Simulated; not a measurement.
## SiO₂: dependence on the functional

Method: plane-wave DFT with PAW. The atoms stay where they are, in a cell that isn't relaxed at these levels; pressure is positive in compression.

```
CELL_PARAMETERS angstrom
3.97557 2.29530 2.61654
-3.97557 2.29530 2.61654
0.00000 -4.59060 2.61654
ATOMIC_POSITIONS crystal
Si 0.71567 0.28433 0.50000
Si 0.50000 0.71567 0.28433
Si 0.28433 0.50000 0.71567
O 0.30949 0.69051 0.50000
O 0.50000 0.30949 0.69051
O 0.69051 0.50000 0.30949
O 0.00000 0.33352 0.66648
O 0.66648 0.00000 0.33352
O 0.33352 0.66648 0.00000
```

| Property | Result |
| --- | --- |
| occupation rule | Gaussian smearing, 0.02 eV |
| spin treatment | unpolarised |

| functional | mesh | cutoff (eV) | gap on mesh (eV) | P (GPa) | largest force (eV/Å) |
| --- | --- | --- | --- | --- | --- |
| PBE | 6×6×6 | 420 | 5.72 | 4.1 | 0.421 |
| LDA | 6×6×6 | 420 | 5.55 | -1.5 | 0.145 |

Question: What do the runs give for PBEsol, r2SCAN?

Answer: They give:

```
functional mesh cutoff (eV) gap on mesh (eV) P (GPa) largest force (eV/Å)
    PBEsol  6×6×6          420              5.73      2.0                 0.260
    r2SCAN  6×6×6          500              6.37      0.0                 0.097
```

This form isn't the usual stable structure of the compound.

Wall time of the runs with 9 atoms in the input: PBE single point, 5.7 s; PBEsol single point, 6.6 s; LDA single point, 8.8 s; r2SCAN single point, 14 s. They ran on 2 threads of Intel Xeon Platinum 8488C (Sapphire Rapids). This isn't a like-for-like benchmark. The hosts were shared with other jobs. The program was a development build.
